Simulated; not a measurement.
Electric field gradients in YC2

Method: DFT PBEsol, scalar-relativistic, plane waves, PAW. Settings: 420 eV plane-wave cutoff, Γ-centred 16×16×16 mesh, Fermi-Dirac smearing of 0.15 eV. No spin polarisation.

The cell, relaxed at this level:
```xyz
3
Lattice="-1.8122 1.8122 3.0764 1.8122 -1.8122 3.0764 1.8122 1.8122 -3.0764" Properties=species:S:1:pos:R:3 pbc="T T T"
Y     0.0000    0.0000    0.0000
C     0.0000    0.0000    2.4265
C     0.0000    0.0000    3.7263
```

In a metal these results depend on the k mesh and the smearing. Spin–orbit coupling is left out, which matters for gradients at heavy nuclei.

Task: Give V_zz (10²¹ V/m²) and the asymmetry η at each distinct site.

Result:
```tsv
atom	V_zz	η
Y (atom 1)	-12.57	0.00
C (atom 2)	-5.67	0.00
```

Cost: 1 run of about 0.16 core-minutes, on Arm Neoverse V1 (shared hosts).